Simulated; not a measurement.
Crystal: LiF (Griceite).

```
CELL_PARAMETERS angstrom
0.00000 2.01400 2.01400
2.01400 0.00000 2.01400
2.01400 2.01400 0.00000
ATOMIC_POSITIONS crystal
F 0.50000 0.50000 0.50000
Li 0.00000 0.00000 0.00000
```

Program: an electronic-structure code. Alike in all runs: potentials or basis all-electron LAPW, scalar-relativistic; no spin polarisation; cell as given; k mesh 11 × 11 × 11; smearing fermi-dirac 0.05 eV; basis error allowed 0.001 eV/atom.

**Question.** Order these runs on this cell by their pressure, lowest first.
A. level LDA; cutoff (eV) 286
B. level r2SCAN; cutoff (eV) 288
C. level PBE; cutoff (eV) 288

**Answer.** A (-6.4 GPa), B (-2.1 GPa), C (2.0 GPa).

Not every run made on this cell is shown here.

Timing: 3 timed runs behind this (inputs of 2 atoms) took 4.3 to 10 s of wall time each, on one thread of AMD EPYC 7R43 (Zen 3) or Intel Xeon 6975P-C (Granite Rapids). The hosts were shared with other jobs. The program was a development build.
